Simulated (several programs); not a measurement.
# GeSe2 (I-42d) from semi-empirical methods to plane-wave DFT

GeSe2 (I-42d) from a database of computed structures, relaxed with r2SCAN in the unnamed code, was computed with several methods. The symmetry is I-42d (No. 122, tetragonal); a = 5.958 Å, c = 9.540 Å in the conventional setting, 28.22 Å³ an atom. Ge has 4 Se at 2.37 Å; Se has 2 Ge at 2.37 Å. The values are computed, spin-unpolarised, and not measurements.

```cif
data_structure
_symmetry_space_group_name_H-M 'I-42d'
_symmetry_Int_Tables_number 122
_cell_length_a 5.9581
_cell_length_b 5.9581
_cell_length_c 9.5402
_cell_angle_alpha 90.000
_cell_angle_beta 90.000
_cell_angle_gamma 90.000
_cell_volume 338.67
loop_
_atom_site_label
_atom_site_type_symbol
_atom_site_symmetry_multiplicity
_atom_site_Wyckoff_symbol
_atom_site_fract_x
_atom_site_fract_y
_atom_site_fract_z
_atom_site_occupancy
Ge1 Ge 4 a 0.00000 0.50000 0.25000 1
Se1 Se 8 d 0.25000 0.26364 0.37500 1
```

Gaps and times are for a single point on this cell; volume and bulk modulus come from each method's own relaxation or energy curve at fixed shape, which is too stiff where a cell has free coordinates or axes. Times are rough, from shared hosts (Arm Neoverse N1; Arm Neoverse V1), and each method has its own mesh and cell size. A double dagger marks a value from a curve with shape and coordinates held. PM6 (MOPAC), PM7 (MOPAC), GFN1-xTB (tblite), GFN2-xTB (tblite) treat a cluster of cells at its zone centre, which samples few k points: where these miss a band edge, the gap comes out too large for that reason alone. Gaps from k meshes are read at a limited set of points (mesh, symmetry points, PBE's band edges), so each method's own least gap may be somewhat smaller. xTB and the PM methods were fitted mostly to molecules, and can miss a solid's gap by electronvolts. Minimal bases can be far off for gaps. Times of the plane-wave rungs are withheld (a dash), since they come from other jobs, hosts and meshes; the meshes of hybrids and Hartree-Fock don't converge their gaps to the digits shown. GLLB-SC's gap includes the derivative discontinuity. d marks a direct gap, i an indirect one (no mark: not told apart), a dash a value that wasn't computed or didn't pass its checks.

```csv
method,kind,gap (eV),own volume (Å³/atom),bulk modulus (GPa),atoms computed,processor time
PBEsol,semilocal,–,26.84,–,6,–
PM6 (MOPAC),semi-empirical,5.48,–,–,cluster,–
PM7 (MOPAC),semi-empirical,4.20,–,–,cluster,–
GFN1-xTB (tblite),tight binding,3.24,26.29‡,75‡,cluster,–
GFN2-xTB (tblite),tight binding,2.12,30.62‡,35‡,cluster,–
"light PBE (260 eV, its own mesh)",light plane-wave,1.66 i,–,–,6,4.3 s
PBE/SZV (CP2K),small basis,2.23 d,–,–,6,–
PBE/DZVP (CP2K),small basis,1.71 i,29.60‡,48‡,6,–
PBE,semilocal,1.67 i,29.52,48‡,6,–
GLLB-SC (GPAW),model potential,2.83,–,–,6,–
LDA,semilocal,1.53 i,25.15,–,6,–
r2SCAN,semilocal,1.99 i,28.22,56‡,6,–
PBE+SOC,semilocal,1.62 i,–,–,6,–
LC-ωPBE,hybrid,7.26 i,–,–,6,–
HSE06,hybrid,2.56 i,–,–,6,–
PBE0,hybrid,3.24 i,–,–,6,–
DDH-PBE0,hybrid,2.53 i,–,–,6,–
```

Against HSE06 (2.56 eV) the nearest gap at the points sampled is that of DDH-PBE0 (-0.03 eV) and the farthest that of LC-ωPBE (+4.70 eV). HSE06 is only a yardstick of convenience, and nearness to it can be luck.

Volumes against r2SCAN's: PBEsol -4.9 %, PBE +4.6 %, LDA -10.9 %.

Only the rows marked +SOC include spin-orbit coupling.
